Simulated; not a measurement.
## One atom moved over a plane in ZrOs

Computed with DFT r2SCAN, scalar-relativistic, plane waves, PAW. Cutoff 500 eV, Γ-centred 14×14×14 k-points, Gaussian smearing of 0.15 eV. Spin–orbit coupling is left out, which can shift energies with elements as heavy as these. No spin polarisation. Energies are free energies at this smearing, counted from the undisturbed cell; pressure is positive in compression.

Reference structure (as given, not relaxed at this level; it stands at 2.0 GPa, and it needn't be the usual structure):

```yaml
crystal:
  lattice:
    - [3.26300, 0.00000, 0.00000]
    - [0.00000, 3.26300, 0.00000]
    - [0.00000, 0.00000, 3.26300]
  atoms:
    - { symbol: Zr, position: [0.50000, 0.50000, 0.50000] }
    - { symbol: Os, position: [0.00000, 0.00000, 0.00000] }
```

Atom 2 (Os) is moved by p along (0.707, 0.707, 0.000) and q along (0.000, 0.000, 1.000) (Å), all else fixed. Points are written (p, q).

Energy above the undisturbed cell in eV/cell (a dash: not computed):

```
 p \ q  -0.450  -0.225  0.000  0.225  0.450
-0.450       ?    1.15   0.85   1.15      ?
-0.225    1.05       ?   0.20      ?   1.05
 0.000    0.77    0.20   0.00   0.20   0.77
 0.225    1.05       ?   0.20      ?   1.05
 0.450       ?    1.15   0.85   1.15      ?
```

**Question.** Fill in the withheld energies.

**Answer.** (-0.450, -0.450): 2.04; (-0.450, 0.450): 2.04; (-0.225, -0.225): 0.42; (-0.225, 0.225): 0.42; (0.225, -0.225): 0.42; (0.225, 0.225): 0.42; (0.450, -0.450): 2.04; (0.450, 0.450): 2.04.

Timing: 9 of the runs behind this (r2SCAN single point; inputs of 2 atoms) took 6.9 to 81 s of wall time each (median 50 s), on one thread of Arm Neoverse V1 or Arm Neoverse V2. Launch command: `dft run input.yaml --threads 1 --pin off --max-ram 2560MiB --backend cpu --events-out ev --progress --plain --runs-dir out`. The hosts were shared, so the times are rough. The program was a development build.
